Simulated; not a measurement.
# KAu5: do energies and stresses tell the same story?

These are results of DFT PBE, scalar-relativistic, plane waves, PAW, not measurements.

Plane waves to 420 eV, a k mesh through Γ of 9×9×8 on the computed 6-atom cell and Gaussian smearing (0.10 eV); no spin polarisation.

Relaxed cell: P6/mmm, a = 5.821 Å, b = 5.821 Å, c = 4.524 Å, α = 90.00°, β = 90.00°, γ = 120.00°, 6 atoms in the primitive cell. Whether it is the stable form of this composition wasn't checked.

Energies at zero smearing and pressures from the stress tensor, at volumes with shape and atoms relaxed:
```tsv
V (Å³/atom)	E − E(first) (meV/atom)	P (GPa)
19.472	0.00	14.04
20.136	-48.06	9.34
20.800	-78.44	5.51
21.464	-94.51	2.44
22.127	-99.24	-0.01
22.791	-95.19	-1.85
23.455	-84.26	-3.37
24.340	-61.28	-4.89
```

Question: Check P = −dE/dV between neighbouring volumes, and get the bulk modulus from the pressures alone.

Answer: With 1 eV/Å³ = 160.2 GPa:
| middle V (Å³/atom) | −ΔE/ΔV (GPa) | mean P (GPa) |
| --- | --- | --- |
| 19.804 | 11.601 | 11.690 |
| 20.468 | 7.332 | 7.422 |
| 21.132 | 3.877 | 3.976 |
| 21.796 | 1.143 | 1.218 |
| 22.459 | -0.978 | -0.929 |
| 23.123 | -2.637 | -2.611 |
| 23.898 | -4.159 | -4.130 |

The two differ by 0.10 GPa at most. The mean of two end pressures misses the average over a step by about ΔV² P″/12, up to 0.08 GPa here; with that taken off 0.04 GPa remains. The stress is the derivative of the free energy, not of the energy at zero smearing, and with free energies 0.02 GPa remains. Around V = 22.127 Å³/atom, the two neighbours give B = −V ΔP/ΔV = 22.127 × 4.29 / 1.328 = 71.6 GPa, against B0 = 71.2 GPa from the Birch–Murnaghan fit of the energies.

Spin–orbit coupling is left out, which can shift energies with elements as heavy as these.

Wall times with 6 atoms in the input, where recorded: PBE fixed-volume relaxation (7 runs), 79 s to 2 min each on one thread (processor not recorded); PBE single point, 2.1 min on one thread of Arm Neoverse V2; PBE cell relaxation, 2.7 min on one thread of Arm Neoverse V2. Launch command of the longest: `dft run input.yaml --threads 1 --pin off --max-ram 2560MiB --backend cpu --events-out ev --progress --plain --runs-dir out`. This isn't a like-for-like benchmark. Some hosts were shared, so the times are rough. The program was a development build.
